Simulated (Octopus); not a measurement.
# CoO (Fm-3m) in Octopus: a series of runs

Runs on CoO. Level: PBE. Tasks: single point.

Program: Octopus 16.4. These are calculated values, not measurements. Logs are shortened: lines on timing, memory, paths and dates and some standing lists are left out, and cuts for length are marked.

**1. The crystal as given**

Symmetry: Fm-3m, No. 225, cubic system. The conventional cell has a = 4.263 Å, b = 4.263 Å, c = 4.263 Å, α = 90.00°, β = 90.00°, γ = 90.00°. Co (site symmetry m-3m) is surrounded by 6 O at 2.13 Å. O (site symmetry m-3m) has 6 Co at 2.13 Å as nearest neighbours.

**2. Single point, PBE, collinear spin, ferromagnetic start, 9.68 Å³/atom**

Input file inp:

```
CalculationMode = gs
UnitsOutput = eV_Angstrom
PeriodicDimensions = 3
ExperimentalFeatures = yes
PseudopotentialSet = pseudodojo_pbe
%LatticeParameters
 1*angstrom | 1*angstrom | 1*angstrom
%
%LatticeVectors
 0 | 2.1315 | 2.1315
 2.1315 | 0 | 2.1315
 2.1315 | 2.1315 | 0
%
%ReducedCoordinates
 "Co" | 0 | 0 | 0
 "O" | 0.5 | 0.5 | 0.5
%
%Spacing
 0.13701801*angstrom | 0.13701801*angstrom | 0.13701801*angstrom
%
DerivativesOrder = 8
%KPointsGrid
 9 | 9 | 9
%
KPointsUseSymmetries = yes
XCFunctional = gga_x_pbe + gga_c_pbe
SpinComponents = polarized
KPointsUseTimeReversal = no
GuessMagnetDensity = user_defined
%AtomsMagnetDirection
 2.0
 0.0
%
SmearingFunction = fermi_dirac
Smearing = 0.05*eV
ExtraStates = 10
Eigensolver = chebyshev_filter
ConvRelDens = 1e-6
MaximumIter = 120
%Output
 density | cube
 elf | cube
 potential | cube
%
```

Potentials or basis: pseudodojo_pbe (PseudoDojo 0.5, PBE).

On the command line:

```bash
> OMP_NUM_THREADS=1 octopus > out.log
```

out.log:

```text
Running octopus

Version                : 16.4
Optional libraries     :

************************** Calculation Mode **************************
Input: [CalculationMode = gs]
**********************************************************************

Input: [SpinComponents = polarized]

******************************* Space ********************************
Octopus will run in 3 dimension(s).
Octopus will treat the system as periodic in 3 dimension(s).
**********************************************************************

Input: [AllElectronType = no]
Input: [PseudopotentialSet = pseudodojo_pbe]
Reading Coordinates from ReducedCoordinates block

****************************** Species *******************************
  Species 'Co'
    type             : pseudopotential
    file             : 'Co.upf'
    file format      : UPF2
    valence charge   : 17.0
    atomic number    :  27
    form on file     : kleinman-bylander
    lmax             : 2
    llocal           : -1
    projectors per l : 2
    total projectors : 6
    application form : kleinman-bylander
    orbitals         : 10
    bound orbitals   : 10

  Species 'O'
    type             : pseudopotential
    file             : 'O.upf'
    file format      : UPF2
    valence charge   : 6.0
    atomic number    :   8
    form on file     : kleinman-bylander
    lmax             : 2
    llocal           : -1
    projectors per l : 2
    total projectors : 6
    application form : kleinman-bylander
    orbitals         :  4
    bound orbitals   :  4

**********************************************************************

***************************** Symmetries *****************************
Space group No.  225
International: Fm-3m
Schoenflies: Oh^5
Info: The system has    48 symmorphic symmetries that can be used.
  Index                Rotation matrix                      Fractional translations
    1 :     1   0   0     0   1   0     0   0   1      0.000000    0.000000    0.000000
    2 :    -1   0   0     0  -1   0     0   0  -1      0.000000    0.000000    0.000000
[... 344 lines left out ...]
     22       1    up       35.449591    0.000000   ( 2.0E-01)
     22      34    dn       35.492162    0.000000   ( 1.4E-01)
     22      31    up       35.614784    0.000000   ( 9.5E-02)
     22      27    dn       35.883631    0.000000   ( 1.2E-01)
     22      34    up       36.128296    0.000000   ( 1.3E-01)
     22      33    dn       36.373395    0.000000   ( 1.2E-01)
     22      35    dn       37.012372    0.000000   ( 1.5E-01)

Density of states:

--------------------------------------------------%-------------------
--------------------------------------------------%-------------------
-----------------------------------------------%--%%------------------
-----------------------------------------------%--%%------------------
-------------------%%--------------------------%--%%------------------
-------------------%%--------------------------%--%%--------------%---
-------------------%%-------------------%------%%%%%--------------%---
-------------------%%-------------------%------%%%%%----%-%-------%%--
%%-----------------%%-------------------%------%%%%%--%%%%%%-%%%%%%%--
%%-----------------%%-------------------%-----%%%%%%-%%%%%%%%%%%%%%%%-
                                                   ^

Fermi energy =     1.937424 eV
Total Magnetic Moment:
 mz =   2.911420
Local Magnetic Moments (sphere radius [A] =   1.507):
 Ion                    mz
   1        Co       2.718290
   2         O       0.563149
[... 219 lines left out ...]
*********************** SCF CYCLE ITER #   14 ************************
 etot  = -4.61324332E+03 abs_ev   =  4.95E-04 rel_ev   =  8.66E-07
 ediff =        5.47E-06 abs_dens =  2.04E-05 rel_dens =  8.88E-07
Matrix vector products: 1750
Converged eigenvectors: 0

#  State  KPoint  Spin  Eigenvalue [eV]  Occupation    Error
      1       1    up      -94.415689    1.000000   ( 1.8E-07)
      1       2    up      -94.415282    1.000000   ( 1.8E-07)
      1       3    up      -94.415146    1.000000   ( 1.8E-07)
      1       4    up      -94.414666    1.000000   ( 1.8E-07)
      1       5    up      -94.414322    1.000000   ( 1.7E-07)
      1       6    up      -94.414249    1.000000   ( 1.7E-07)
      1      10    up      -94.413771    1.000000   ( 1.8E-07)
      1       7    up      -94.413587    1.000000   ( 1.7E-07)
[... 23 lines left out ...]
     22      29    dn       33.595283    0.000000   ( 6.7E-02)
     21      34    up       33.634986    0.000000   ( 1.1E-02)
     22      33    dn       33.700507    0.000000   ( 7.1E-02)
     21      34    dn       33.784054    0.000000   ( 3.6E-02)
     22      34    dn       33.841229    0.000000   ( 6.6E-02)
     22      26    dn       34.015401    0.000000   ( 6.4E-02)
     22      35    dn       34.082632    0.000000   ( 7.2E-02)
     22      34    up       34.351994    0.000000   ( 5.9E-02)

Density of states:

-------------------------------------------------%-%%-----------------
-------------------------------------------------%-%%-----------------
--------------------%%---------------------------%-%%-----------------
--------------------%%---------------------------%%%%-----------------
--------------------%%---------------------------%%%%--------------%--
--------------------%%--------------------%------%%%%----%---------%%-
--------------------%%--------------------%-----%%%%%%---%%-%------%%-
%%------------------%%--------------------%-----%%%%%%---%%%%--%%%%%%-
%%------------------%%--------------------%-----%%%%%%-%%%%%%%%%%%%%%-
%%------------------%%-------------------%%-----%%%%%%%%%%%%%%%%%%%%%%
                                                    ^

Fermi energy =     2.375867 eV
Total Magnetic Moment:
 mz =   2.988654
Local Magnetic Moments (sphere radius [A] =   1.507):
 Ion                    mz
   1        Co       2.672454
   2         O       0.665269

**********************************************************************

Info: SCF converged in   14 iterations

** Warning:
**   Some of the states are not fully converged!

Info: Number of matrix-vector products:      24500
Info: Writing output to static/

Info: Finished writing information to 'restart/gs'.

Octopus emitted 35 warnings.
```

static/info:

```text
**

********************** Brillouin zone sampling ***********************
Dimensions of the k-point grid      =  9  9  9
Total number of k-points            = 729
[... 1669 lines left out ...]
      rel_energy =  3.22610300E-08 ( 0.00000000E+00)
      abs_dens =  2.04167916E-05 ( 0.00000000E+00)
      rel_dens =  8.87686593E-07 ( 1.00000000E-06)
      abs_evsum =  4.94510902E-04 ( 0.00000000E+00) [eV]
      rel_evsum =  8.65568859E-07 ( 0.00000000E+00)

Forces on the ions [eV/A]
 Ion                        x              y              z
   1        Co   0.00000000E+00   0.00000000E+00   0.00000000E+00
   2         O   0.00000000E+00   0.00000000E+00   0.00000000E+00
 ----------------------------------------------------------
 Max abs force   0.00000000E+00   0.00000000E+00   0.00000000E+00
   Total force   0.00000000E+00   0.00000000E+00   0.00000000E+00
```

It took 3.9 min on 1 thread of AMD EPYC 9R45 (Zen 5), shared host; peak memory 1.2 GiB.

What came out:

- Free energy: -4613.2740 eV
- Band gap on the k mesh: none (metal or under the smearing width)
- Net moment: 2.99 μB per cell
- Site moments: Co +2.67; O +0.67 μB

Caveat: a cell with one magnetic atom can't hold antiferromagnetic order, which such compounds often take; semilocal functionals often make such compounds metallic where correlation or magnetic order opens a gap, which also shifts bond lengths.

**3. Single point, PBE, collinear spin, ferromagnetic start, 9.68 Å³/atom**

Changes to inp since step 2:

```diff
@@ -30,3 +30,3 @@
 %AtomsMagnetDirection
- 2.0
+ 4.0
  0.0
```

Potentials or basis: pseudodojo_pbe (PseudoDojo 0.5, PBE).

On the command line:

```bash
> OMP_NUM_THREADS=1 octopus > out.log
```

Wall time 4.2 min (1 thread of AMD EPYC 9R45 (Zen 5), shared host); peak memory 1.2 GiB.

Results (log left out):

```yaml
Free_energy: -4613.2740 eV
Band_gap_on_the_k_mesh: none (metal or under the smearing width)
Net_moment: 2.99 μB per cell
Site_moments: Co +2.67; O +0.67 μB
```

Caveat: a cell with one magnetic atom can't hold antiferromagnetic order, which such compounds often take; semilocal functionals often make such compounds metallic where correlation or magnetic order opens a gap, which also shifts bond lengths.

**4. Single point, PBE, 9.68 Å³/atom**

Changes to inp since step 3:

```diff
@@ -26,12 +26,5 @@
 XCFunctional = gga_x_pbe + gga_c_pbe
-SpinComponents = polarized
-KPointsUseTimeReversal = no
-GuessMagnetDensity = user_defined
-%AtomsMagnetDirection
- 4.0
- 0.0
-%
 SmearingFunction = fermi_dirac
 Smearing = 0.05*eV
-ExtraStates = 10
+ExtraStates = 8
 Eigensolver = chebyshev_filter
@@ -39,6 +32 @@
 MaximumIter = 120
-%Output
- density | cube
- elf | cube
- potential | cube
-%
```

On the command line:

```bash
> OMP_NUM_THREADS=1 octopus > out.log
```

It took 92 s on 1 thread of AMD EPYC 9R45 (Zen 5), shared host; peak memory 0.57 GiB.

Results (log left out):

```yaml
Free_energy: -4612.6461 eV
Band_gap_on_the_k_mesh: none (metal or under the smearing width)
```

Caveat: an odd number of electrons without spin polarisation forces a metal; a magnetic or distorted state may lie lower; the run has no spin polarisation; semilocal functionals often make such compounds metallic where correlation or magnetic order opens a gap, which also shifts bond lengths.

**5. Single point, PBE, collinear spin, random start, 9.68 Å³/atom**

Changes to inp since step 4:

```diff
@@ -26,5 +26,12 @@
 XCFunctional = gga_x_pbe + gga_c_pbe
+SpinComponents = polarized
+KPointsUseTimeReversal = no
+GuessMagnetDensity = user_defined
+%AtomsMagnetDirection
+ 2.565
+ 0.0
+%
 SmearingFunction = fermi_dirac
 Smearing = 0.05*eV
-ExtraStates = 8
+ExtraStates = 9
 Eigensolver = chebyshev_filter
```

On the command line:

```bash
> OMP_NUM_THREADS=1 octopus > out.log
```

Run time: 3 min. Hardware: 1 thread of AMD EPYC 9R45 (Zen 5), shared host; peak memory 1.1 GiB.

Results (log left out):

```
Free energy            : -4613.2740 eV
Band gap on the k mesh : none (metal or under the smearing width)
Net moment             : 2.99 μB per cell
Site moments           : Co +2.67; O +0.67 μB
```

Caveat: a cell with one magnetic atom can't hold antiferromagnetic order, which such compounds often take; semilocal functionals often make such compounds metallic where correlation or magnetic order opens a gap, which also shifts bond lengths.
